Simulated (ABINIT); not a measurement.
Runs of ABINIT 10.8.3 (patched build) on InTe. The structure is cubic, space group Fm-3m (No. 225). Conventional cell: a = 6.160 Å, b = 6.160 Å, c = 6.160 Å, α = 90.00°, β = 90.00°, γ = 90.00°. Te (site symmetry m-3m) has 6 In at 3.08 Å as nearest neighbours. In (site symmetry m-3m) is surrounded by 6 Te at 3.08 Å. 

```csv
task,level,potentials or basis,spin,cutoff (eV),fine-grid cutoff,gap on the mesh (eV),V0 of scaled cells (Å³/atom),B0 (GPa)
equation of state,SOGGA,JTH PAW PBE v2.0,off,463,925.187 eV,-,28.75,52
band structure,RPBE,JTH PAW PBE v2.0,off,463,925.187 eV,none,-,-
band structure,BP86,JTH PAW PBE v2.0,"SOC, no magnetisation",463,925.187 eV,none,-,-
equation of state,LDA,JTH PAW LDA v2.0 sp,off,408,816.342 eV,-,(a),54
band structure,AM05,JTH PAW PBE v2.0,off,463,925.187 eV,none,-,-
band structure,LDA-PZ,JTH PAW LDA v2.0,off,463,925.187 eV,none,-,-
```

Alike in all rows: cell as given; k mesh 8 × 8 × 8; smearing fermi-dirac 0.05 eV.

Estimate the missing entries.

(a) 28.59.

Caveats: the PAW data sets were made with another functional, which shifts forces and pressure a little (some runs); spin-orbit coupling is left out, which moves the levels of the heavy elements (some runs); pressures at fixed basis lie under the slope of the energies (some runs); this set keeps more shells in the core, which shifts pressures and gaps (some runs).

A k mesh can miss the band edges, and rows without SOC leave out spin-orbit coupling on In, Te.

A gap of «none» marks a metal or a gap under the smearing width.

Runs at the PBE level aren't shown here.

Wall-clock times with 2 atoms in the input: LDA equation of state, 48 s; RPBE band structure, 58 s; LDA-PZ band structure, 64 s; AM05 band structure, 90 s; SOGGA equation of state, 2.4 min; BP86 band structure with spin-orbit coupling, 7.6 min. They ran on one thread of Arm Neoverse V1. Launch command: `abinit run.abi > log 2>&1`. The times give a sense of scale, and aren't a controlled comparison. The hosts were shared with other jobs.
